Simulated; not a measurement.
**Property card for Rb3Sb**

All numbers below come from an electronic-structure code, DFT PBE, scalar-relativistic, plane waves, PAW.

Plane waves to 420 eV, a k mesh through Γ of 6×6×4 on the computed 8-atom cell and Gaussian smearing (0.01 eV); no spin polarisation.

The structure is relaxed at this level of theory with its symmetry kept. Whether it is the stable form of this composition wasn't checked.

```cif
data_structure
_symmetry_space_group_name_H-M 'P 1'
_symmetry_Int_Tables_number 1
_cell_length_a 6.4211
_cell_length_b 6.4211
_cell_length_c 11.3755
_cell_angle_alpha 90.000
_cell_angle_beta 90.000
_cell_angle_gamma 120.000
_cell_volume 406.18
loop_
_atom_site_label
_atom_site_type_symbol
_atom_site_fract_x
_atom_site_fract_y
_atom_site_fract_z
_atom_site_occupancy
Rb1 Rb 0.00000 0.00000 0.25000 1
Rb2 Rb 0.00000 0.00000 0.75000 1
Rb3 Rb 0.33333 0.66667 0.58060 1
Rb4 Rb 0.66667 0.33333 0.08060 1
Rb5 Rb 0.66667 0.33333 0.41940 1
Rb6 Rb 0.33333 0.66667 0.91940 1
Sb1 Sb 0.33333 0.66667 0.25000 1
Sb2 Sb 0.66667 0.33333 0.75000 1
```

**Question.** Formation energy from the elements' standard states (uncorrected)?

**Answer.** -0.366 eV/atom.

**Question.** Kohn–Sham band gap?

**Answer.** 0.08 eV, indirect from M to Γ.

**Question.** Löwdin character of the top 1 eV of the valence band?

**Answer.** Sb 5p 76 %, Rb 5s 19 %.

**Question.** Löwdin character of the lowest 1 eV of the conduction band?

**Answer.** Rb 5s 46 %, Sb 5p 32 %, Sb 5s 11 %, unprojected 9 %.

**Question.** Electron masses at the edge by Cartesian direction of the standard setting (m_e; degenerate bands sorted by energy; no spin-orbit coupling)?

**Answer.** x: 0.10; y: 0.10; z: 0.060.

**Question.** Hole masses at the edge by Cartesian direction of the standard setting (m_e; degenerate bands sorted by energy; no spin-orbit coupling)?

**Answer.** x: 0.50; y: 3.6; z: 4.7.

**Question.** Bulk modulus?

**Answer.** 9.9 GPa.

**Question.** Its pressure derivative?

**Answer.** 4.3.

**Question.** Bader charges (e)?

**Answer.** Rb (2 in the cell) 0.63, Rb (4 in the cell) 0.64, Sb (2 in the cell) -1.92.

Spin-orbit coupling is left out, which matters for the bands of heavy elements.

Timing: 13 of the runs behind this needed 4.5 s to 2 min of wall time each (median 42 s), on 1 to 2 threads of Arm Neoverse V1 (where recorded). For example: PBE fixed-volume relaxation (7 runs), 39 to 60 s each on 2 threads; PBE cell relaxation, 63 s on 2 threads; PBE single point, 2 min on 2 threads. Launch command of the longest: `dft run input.yaml --threads 2 --pin off --max-ram 5120MiB --backend cpu --events-out ev --progress --plain --runs-dir out`. The times give a sense of scale, and aren't a controlled comparison. Some hosts were shared, and the program was a development build.
